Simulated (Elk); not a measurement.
# LaAs: a single-point run

The task is a single-point run on LaAs.

Computed with Elk 11.2.3 (patched build) (DFT, LDA (Perdew-Wang), all-electron APW+lo, Dirac cores, scalar-relativistic bands; ground state, unless a step's input says otherwise).

3 further runs of the same task are left out: 3 set aside as unsound or not needed.

## Step 1: Starting point

It takes space group Fm-3m (No. 225, cubic). Conventional cell: a = 6.151 Å, b = 6.151 Å, c = 6.151 Å, α = 90.00°, β = 90.00°, γ = 90.00°. La (site symmetry m-3m) has 6 As at 3.08 Å as nearest neighbours. Around As (site symmetry m-3m) lie 6 La at 3.08 Å.

As a file:

```xyz
2
Lattice="0.0000 3.0755 3.0755 3.0755 0.0000 3.0755 3.0755 3.0755 0.0000" Properties=species:S:1:pos:R:3 pbc="T T T"
La    3.0755    3.0755    3.0755
As    0.0000    0.0000    0.0000
```

## Step 2: Running it

elk.in reads:

```
tasks
  0

xctype
  77

rgkmax
  7.5

gmaxvr
  14.0

lmaxapw
  9

lmaxo
  7

lmaxi
  2

nrmtscf
  1.5

lradstp
  4

nempty
  5

epspot
  1e-06

epsengy
  0.0001

maxscl
  60

swidth
  0.001

sppath
  './'

avec
  0.00000000000 5.81185269629 5.81185269629
  5.81185269629 0.00000000000 5.81185269629
  5.81185269629 5.81185269629 0.00000000000

atoms
  2
  'La.in'
  1
  0.500000000000 0.500000000000 0.500000000000   0.000 0.000 0.000
  'As.in'
  1
  0.000000000000 0.000000000000 0.000000000000   0.000 0.000 0.000

ngridk
  8 8 8
```

The run is started by

```sh
> OMP_NUM_THREADS=1 elk
```

What happens when this is run?

Nothing was computed: the input was turned down at the start. The line that matters: «Error(getxcdata): xctype not defined : 77  »

The functional or method isn't one that the program knows by that name.

As a rule, use a name that the program defines.
